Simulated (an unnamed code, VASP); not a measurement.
## Cross-check of Nb2AlC between VASP and the unnamed code

Aim: how closely do two programs agree when they are given the same cell, functional and k mesh? The structure shown comes from an earlier run, which isn't shown and may have moved the atoms alone.

Program: the unnamed code. Level of theory: plane waves, with VASP 6.6.1 beside it; PBEsol. Results are calculated unless marked as measured.

**1. The starting structure**

The structure is hexagonal, space group P6_3/mmc (No. 194). The conventional cell has a = 3.077 Å, b = 3.077 Å, c = 13.886 Å, α = 90.00°, β = 90.00°, γ = 120.00°. Nearest to Al lie 6 Nb at 2.85 Å and 6 Al at 3.08 Å. Nb has 3 C at 2.17 Å and 3 Al at 2.85 Å nearest. Nearest to C lie 6 Nb at 2.17 Å. Farther neighbours are not listed.

As a file:

```cif
data_structure
_symmetry_space_group_name_H-M 'P 1'
_symmetry_Int_Tables_number 1
_cell_length_a 3.0773
_cell_length_b 3.0773
_cell_length_c 13.8861
_cell_angle_alpha 90.000
_cell_angle_beta 90.000
_cell_angle_gamma 120.000
_cell_volume 113.88
loop_
_atom_site_label
_atom_site_type_symbol
_atom_site_fract_x
_atom_site_fract_y
_atom_site_fract_z
_atom_site_occupancy
Al1 Al 0.33333 0.66667 0.75000 1
Al2 Al 0.66667 0.33333 0.25000 1
Nb3 Nb 0.33333 0.66667 0.08949 1
Nb4 Nb 0.66667 0.33333 0.58949 1
Nb5 Nb 0.66667 0.33333 0.91051 1
Nb6 Nb 0.33333 0.66667 0.41051 1
C7 C 0.00000 0.00000 0.00000 1
C8 C 0.00000 0.00000 0.50000 1
```

**2. The unnamed code: elastic constants, PBEsol**

The unnamed code runs on its default PAW (the set named soft_2) files.

Elastic constants are differences of stresses under small strains, so they test the stress and the mesh.

Contents of input.yaml:

```yaml
crystal:
  lattice:
    - [3.0773301834, 0.0, 0.0]
    - [-1.5386650917, 2.6650461147, 0.0]
    - [0.0, 0.0, 13.8861432429]
  atoms:
    - { symbol: Al, position: [0.3333333333, 0.6666666667, 0.75] }
    - { symbol: Al, position: [0.6666666667, 0.3333333333, 0.25] }
    - { symbol: Nb, position: [0.3333333333, 0.6666666667, 0.0894919425] }
    - { symbol: Nb, position: [0.6666666667, 0.3333333333, 0.5894919425] }
    - { symbol: Nb, position: [0.6666666667, 0.3333333333, 0.9105080575] }
    - { symbol: Nb, position: [0.3333333333, 0.6666666667, 0.4105080575] }
    - { symbol: C, position: [0.0, 0.0, 0.0] }
    - { symbol: C, position: [0.0, 0.0, 0.5] }
kpoints:
  mp_grid: { grid: [4, 4, 4] }
hamiltonian:
  xc: pbesol
scf:
  occupations: { method: methfessel_paxton, width: 0.25 }
output:
  forces: true
  stress: true
  eigenvalues: true
elastic:
  mode: relaxed_ion
  stencil: two_point
  amplitude: 0.01
```

Started as:

```sh
$ dft run input.yaml --threads 4 --pin off --max-ram 16384MiB --backend cpu --events-out ev --progress --plain --runs-dir out
```

Numbers of over 12 decimals in the logs are rounded to 6 here.

The program printed:

```text
Engine: dft, x86_64-unknown-linux-gnu
Pseudopotentials: kind: paw
Pseudopotential: Al, paw, valence charge 3, recommended cutoff 420 eV (normal), Al.paw
Pseudopotential: Nb, paw, valence charge 13, recommended cutoff 420 eV (normal), Nb.paw
Pseudopotential: C, paw, valence charge 4, recommended cutoff 420 eV (normal), C.paw
Functional definition: PBEsol
  exchange = pbesol_x
  correlation = pbesol_c
Crystal: 8 atoms, lattice volume = 113.883 Å³
Basis set: ecut = 420 eV, 2207 PW (Γ), exchange–correlation on 48×48×192 points (8 copies of the dense FFT grid, shifted against one another)
Bands: 41, of which v1, the nominal top of the filled ones, is band 33 counted from 1 (32 counted from 0)
Symmetry: 24 space group operations
Space group: P63/mmc (ITA 194), of the structure as read, at distance tolerance 4.8e-5 Å
k-points: 12 of 64
Non-local potential: Al, projectors of the file, l = 0: 2, l = 1: 2, l = 2: 1
Non-local potential: Nb, projectors of the file, l = 0: 3, l = 1: 2, l = 2: 2, l = 3: 1
Non-local potential: C, projectors of the file, l = 0: 2, l = 1: 2, l = 2: 1
PAW form: soft (Blöchl's): semilocal exchange-correlation on the pseudo side does not see the compensation charge
PAW frozen core: Al, regenerated for the run's functional, and the local potential with it (the file was generated under x = pbe(κ = 0.804, μ = 0.219515), c = pbe(β = 0.066725))
PAW frozen core: Nb, regenerated for the run's functional, and the local potential with it (the file was generated under x = pbe(κ = 0.804, μ = 0.219515), c = pbe(β = 0.066725))
PAW frozen core: C, regenerated for the run's functional, and the local potential with it (the file was generated under x = pbe(κ = 0.804, μ = 0.219515), c = pbe(β = 0.066725))
PAW one-centre angular grid: Al, 110 points (default); XC on 64 Gauss nodes
PAW one-centre angular grid: Nb, 590 points (default); XC on 64 Gauss nodes
PAW one-centre angular grid: C, 110 points (default); XC on 64 Gauss nodes
Initial density: superposition of atomic densities (neutral atoms: chi_scale 0, normalization atom), corrected by the library's trained network
Initial wavefunctions: pseudopotential atomic-orbital guess
Functional: x = pbesol(κ = 0.804, μ = 0.123457), c = pbesol(β = 0.046)
SCF iter   1: F=—  HF=-19529.152925 eV  |F-HF|=—  |Δ(HF+E_count)|=         —  Δρ=5.53e-3  dr2=3.61e-2  ethr=1.77e-3  ⟨swp⟩=5.8  Hψ=1990  notcnv=0
preconditioner: auto → Kerker (q_TF=auto, 2.491 Å⁻¹)  [metal: Δε(μ)=0.080 eV  Ē_g=6.169 eV  σ=0.250 eV  W_gap=0.27  n_scr=28 (ndim 8)  ℏωp=20.3 eV  f_vac=0.000  D(μ)=1.82/eV (n_scr^D=6)]
SCF iter   2: F=—  HF=-19529.145393 eV  |F-HF|=—  |Δ(HF+E_count)|=   7.53e-3  S|Δr|=    0.00e0  Δρ=2.64e-3  dr2=6.59e-3  ethr=5.48e-5  ⟨swp⟩=2.0  Hψ=682  notcnv=0
SCF iter   3: F=—  HF=-19529.143668 eV  |F-HF|=—  |Δ(HF+E_count)|=   1.73e-3  S|Δr|=    0.00e0  Δρ=8.25e-4  dr2=8.58e-4  ethr=9.99e-6  ⟨swp⟩=2.3  Hψ=639  notcnv=0
SCF iter   4: F=—  HF=-19529.143406 eV  |F-HF|=—  |Δ(HF+E_count)|=   2.62e-4  S|Δr|=    0.00e0  Δρ=1.43e-4  dr2=4.18e-5  ethr=1.30e-6  ⟨swp⟩=2.0  Hψ=619  notcnv=0
SCF iter   5: F=—  HF=-19529.143323 eV  |F-HF|=—  |Δ(HF+E_count)|=   8.29e-5  S|Δr|=    0.00e0  Δρ=3.19e-5  dr2=1.37e-6  ethr=6.34e-8  ⟨swp⟩=2.0  Hψ=643  notcnv=0
SCF iter   6: F=—  HF=-19529.143322 eV  |F-HF|=—  |Δ(HF+E_count)|=   7.25e-7  S|Δr|=    0.00e0  Δρ=5.44e-6  dr2=2.73e-8  ethr=2.08e-9  ⟨swp⟩=2.0  Hψ=661  notcnv=0
SCF iter   7: F=—  HF=-19529.143322 eV  |F-HF|=—  |Δ(HF+E_count)|=   7.04e-9  S|Δr|=    0.00e0  Δρ=7.40e-7  dr2=5.53e-10  ethr=4.14e-11  ⟨swp⟩=2.1  Hψ=608  notcnv=0
SCF iter   8: F=—  HF=-19529.143322 eV  |F-HF|=—  |Δ(HF+E_count)|=  1.20e-10  S|Δr|=    0.00e0  Δρ=1.35e-7  dr2=4.24e-11  ethr=8.37e-13 (applied; sched 1.00e-12)  ⟨swp⟩=2.2  Hψ=702  notcnv=0
SCF iter   9: F=—  HF=-19529.143322 eV  |F-HF|=—  |Δ(HF+E_count)|=  7.28e-12  S|Δr|=    0.00e0  Δρ=3.03e-8  dr2=1.32e-12  ethr=6.43e-14 (applied; sched 1.00e-12)  ⟨swp⟩=2.0  Hψ=640  notcnv=0
SCF iter  10: F=—  HF=-19529.143322 eV  |F-HF|=—  |Δ(HF+E_count)|=  3.64e-12  S|Δr|=    0.00e0  Δρ=7.37e-9  dr2=1.23e-13  ethr=1.00e-12  ⟨swp⟩=5.8  Hψ=1780  notcnv=0
[...]
SCF 1 converged in 11 iterations: F = -19529.143322 eV  dr2 = 8.18e-15
  greatest PAW one-centre occupation: 0.998 electrons in one spin orbital (limit 2), on the Nb atom at site 5 (counted from 0), in its partial waves of l = 0
relax step   1: F+E_penalty+E_count = -19529.14332201 eV  Δ(F+E_penalty+E_count) = +0.000e0 eV  max|allowed force component| = 4.902e-4 eV/Å  Δτ_max = 0.0000 Å  (11 SCF iters, accepted)
Initial density: handed on by an earlier stage of this run
[...]
SCF 36 converged in 8 iterations: F = -19529.137975 eV  dr2 = 7.86e-15
relax step   5: F+E_penalty+E_count = -19529.13797506 eV  Δ(F+E_penalty+E_count) = -2.372e-9 eV  max|allowed force component| = 4.067e-5 eV/Å  Δτ_max = 0.0000 Å  (8 SCF iters, accepted)
[...]
SCF iter   1: F=—  HF=-19529.138042 eV  |F-HF|=—  |Δ(HF+E_count)|=         —  Δρ=1.02e-6  dr2=9.61e-10  ethr=1.27e-12  ⟨swp⟩=8.2  Hψ=4369  notcnv=1
[...]
SCF iter  10: F=-19529.137975 eV  HF=-19529.137975 eV  |F-HF|=0.00e0  |Δ(HF+E_count)|=  3.64e-12  S|Δr|=    0.00e0  Δρ=1.06e-9  dr2=9.69e-16  ethr=1.00e-12  ⟨swp⟩=2.4  Hψ=3082  notcnv=0
SCF 37 converged in 10 iterations: F = -19529.137975 eV  dr2 = 9.69e-16
SCF converged after 10 iterations
Stability not checked: this state was not tested for a lower state beside it, because cold or Methfessel-Paxton smearing, or corrected tetrahedra, fill the levels in a way that the test cannot read (fill_not_monotonic; see scf.lower_state_search)
Free energy (F): -19529.143322 eV
Harris-Foulkes:  -19529.143322 eV  (|F-HF|=0.00e0)
Internal energy: -19529.143194 eV  (E = F + TS)
E sigma→0 (E₀):  -19529.143290 eV
Entropy (-TS):   -0.000128 eV (-0.016 meV/atom)
Fermi energy:    15.307340 eV
--- Per-component energies (eV) ---
  E_band       = -339.047615
  E_kinetic    = 1807.523981
  E_local      = -4930.057935  (includes V_loc(G=0)·N_el)
  E_nonlocal   = 555.015292
  E_hartree    = 1857.175519
  E_xc         = -876.687290
  E_vxc        = -1033.010276  (∫ρ·V_xc dr)
  E_paw        = -13168.999593  (= ΣΔE_a)
  E_vpaw       = -452.869743  (= ΣTr[D̂ρ^β])
  E_aug_tail   = 0.000027  (compensation charges beyond the density's cutoff)
  E_ewald      = -4773.948511
  E_core_change = 0.835315  (= ΣΔE_core)
  E_smearing   = -0.000128  (= −TS)
  E_closure    = 0.000000  (closes the sum)
  Σ components = -19529.143322   (vs F -19529.143322, Δ=0.00e0)
--- Forces (eV/Å), atoms counted from 1 ---
  atom   1  Al    -0.00000000     0.00000000     0.00000000
  atom   2  Al    -0.00000000    -0.00000000     0.00000000
  atom   3  Nb     0.00000000     0.00000000    -0.00000003
  atom   4  Nb     0.00000000    -0.00000000    -0.00000003
  atom   5  Nb     0.00000000    -0.00000000     0.00000003
  atom   6  Nb     0.00000000     0.00000000     0.00000003
  atom   7  C      0.00000000     0.00000000    -0.00000000
  atom   8  C      0.00000000     0.00000000     0.00000000
  max |Σ_I F_I| component: 1.08e-16 eV/Å
--- Stress (GPa, compression-positive) ---
       -0.027497       0.000000       0.000000
        0.000000      -0.027497       0.000000
        0.000000       0.000000      -0.019296
  P = ⅓ Tr σ = -0.0248 GPa (-0.248 kbar)
--- Band table (eV; the first three rows and the last of 12) ---
  k-point 0: bands = [... 29 lower, 14.0320, 14.7118, 14.7118, 14.7397, 14.7397, 16.1454, 16.1454, 16.2501, ... 4 higher]
  k-point 1: bands = [... 29 lower, 13.9829, 14.7159, 14.7159, 14.7355, 14.7355, 16.1596, 16.1596, 16.2335, ... 4 higher]
  k-point 2: bands = [... 29 lower, 13.8403, 14.7256, 14.7256, 14.7256, 14.7256, 16.1953, 16.1953, 16.1953, ... 4 higher]
  k-point 11: bands = [... 29 lower, 13.0843, 13.5224, 13.5224, 14.3988, 14.3988, 16.1079, 16.1079, 16.7014, ... 4 higher]
--- Elastic constants: 3 strain directions × 2 members + reference (group order 24) ---
  dense FFT box of the reference and of every strained cell: 24×24×96
  strains applied: 11, 33, 23; error gains: componentwise 1.00 (the most a stress slope's error grows in a printed constant), spectral 1.41 (1 for all six strains in a standard setting)
  reference relaxed by the batch: 3 steps; max|allowed force component| 4.90e-4 eV/Å at the deck's positions, 2.78e-8 at the last accepted step, 3.22e-8 by the solve of record
  largest displacement 1.7e-5 Å; the constants are those of the deck's cell at these positions:
  atoms:
    - { symbol: Al, position: [0.333333, 0.666667, 0.750000] }
    - { symbol: Al, position: [0.666667, 0.333333, 0.25] }
    - { symbol: Nb, position: [0.333333, 0.666667, 0.089491] }
    - { symbol: Nb, position: [0.666667, 0.333333, 0.589491] }
    - { symbol: Nb, position: [0.666667, 0.333333, 0.910509] }
    - { symbol: Nb, position: [0.333333, 0.666667, 0.410509] }
    - { symbol: C, position: [0, 0, 0] }
    - { symbol: C, position: [0, 0, 0.5] }
  C = ∂σ_k/∂η_j (tension-positive GPa; Voigt order 11 22 33 23 13 12):
       406.431     95.613     85.677      0.000      0.000      0.000
        95.613    406.431     85.677      0.000      0.000      0.000
        85.285     85.285    375.622      0.000      0.000      0.000
         0.000      0.000      0.000    149.819     -0.000      0.000
         0.000      0.000      0.000     -0.000    149.819      0.000
        -0.000      0.000      0.000      0.000      0.000    155.409
  reference stress σ⁰ (GPa):      0.027      0.027      0.019     -0.000     -0.000     -0.000
  C* (energy form; C + prestress term) asymmetry max|C*_kj − C*_jk| = 3.996e-1 GPa — a small one proves nothing (zero by symmetry where the batch's group is 432, −43m or m−3m); a large one is finite-difference/SCF noise where every solve meets its electron count
  moduli (Voigt/Reuss/Hill, GPa): K = 191.29/190.88/191.09   G = 152.47/152.36/152.42   E = 361.21   ν = 0.185
  mechanically stable: yes (min eigenvalue of sym C = 149.82 GPa)
  strain η (Voigt 11):  stress-route row diagonal C_11 = 406.43 GPa, energy-path curvature d²(F+E_count+ΔE)/dδ²/Ω₀ = 407.85 GPa
         δ    σ_11 (GPa)             F (eV)   n_scf  n_hpsi   n_pw
    -1.000e-2      -4.1867      -19529.1286742      10   14685   2230   relax 6 steps, max|allowed force component| 4.39e-6 eV/Å
     1.000e-2       3.9419      -19529.1289544      10   14675   2272   relax 4 steps, max|allowed force component| 2.55e-6 eV/Å
  strain η (Voigt 33):  stress-route row diagonal C_33 = 375.62 GPa, energy-path curvature d²(F+E_count+ΔE)/dδ²/Ω₀ = 377.12 GPa
         δ    σ_33 (GPa)             F (eV)   n_scf  n_hpsi   n_pw
    -1.000e-2      -3.9069      -19529.1296568      10    8427   2222   relax 3 steps, max|allowed force component| 4.08e-5 eV/Å
     1.000e-2       3.6056      -19529.1302269      10    8450   2266   relax 4 steps, max|allowed force component| 4.95e-8 eV/Å
  strain η (Voigt 23):  stress-route row diagonal C_44 = 149.82 GPa, energy-path curvature d²(F+E_count+ΔE)/dδ²/Ω₀ = 149.85 GPa
         δ    σ_23 (GPa)             F (eV)   n_scf  n_hpsi   n_pw
    -1.000e-2      -1.4982      -19529.1379751      10   17078   2242   relax 5 steps, max|allowed force component| 1.12e-5 eV/Å
     1.000e-2       1.4982      -19529.1379751      10   16981   2242   relax 5 steps, max|allowed force component| 4.07e-5 eV/Å
```

Wall time 34 s (4 threads of Intel Xeon 6975P-C (Granite Rapids), shared host); peak memory 0.61 GiB.

(Part 1 of 2 ends here.)

[Lines on the potential files, build, host, timing and source positions are cut from VASP's logs without a mark.]

[Logs are printed without paths, hosts, clocks, repeated set-up lines and the standing remarks that a program may print on its own settings, such as how far it seeks lower states.]

[Hosts, paths, dates, database ids (printed as entryN), source tags and the programs' standing remarks are cut or masked in the printed files.]

[VASP runs that did not converge can be left out without a line of their own.]
